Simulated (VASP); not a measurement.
Here is a VASP 6.6.1 calculation.

The input INCAR:

```
PREC = Accurate
ENCUT = 520
EDIFF = 1E-7
ISMEAR = -1
SIGMA = 0.05
LREAL = F
LASPH = T
NELM = 100
ALGO = Normal
ISIF = 2
LWAVE = F
LCHARG = F
LMAXMIX = 4
LDAU = T
LDAUTYPE = 2
LDAUL = 2 -1
LDAUU = 5 0
LDAUJ = 0 0
LDAUPRINT = 1
GGA = PE
```

File KPOINTS:

```
Automatic mesh
0
Gamma
  4 4 4
```

POSCAR

```
ZrO2
1.0
    5.2600000000      0.0000000000      0.0000000000
    0.0000000000      5.0680000000      0.0000000000
    0.0000000000      0.0000000000      5.0770000000
Zr O
4 8
Direct
    0.5300000000      0.7330000000      0.2500000000
    0.4700000000      0.2670000000      0.7500000000
    0.0300000000      0.2670000000      0.2500000000
    0.9700000000      0.7330000000      0.7500000000
    0.7290000000      0.4630000000      0.5000000000
    0.2710000000      0.5370000000      0.0000000000
    0.2290000000      0.5370000000      0.5000000000
    0.7710000000      0.4630000000      0.0000000000
    0.8610000000      0.9320000000      0.3940000000
    0.1390000000      0.0680000000      0.8940000000
    0.3610000000      0.0680000000      0.3940000000
    0.6390000000      0.9320000000      0.8940000000
```

Potentials or basis: VASP PAW PBE potentials, release 64 (Zr_sv, O).

Run with:

```console
$ cat potpaw_PBE.64/Zr_sv/POTCAR potpaw_PBE.64/O/POTCAR > POTCAR
$ mpirun -np 1 vasp_std > vasp.out
```

(1) What does it give for the band gap on the k mesh?

(2) Estimate the pressure.

(3) Estimate the largest force.

Results:

(1) 4.70 eV, indirect (least direct gap 4.89 eV).

(2) 18.6 GPa.

(3) 0.468 eV/Å.

Time and hardware: the PBE+U single point behind this (12 atoms in its input) needed 3.2 min of wall time on one MPI rank of Intel Xeon 6975P-C (Granite Rapids). The host was shared with other jobs.
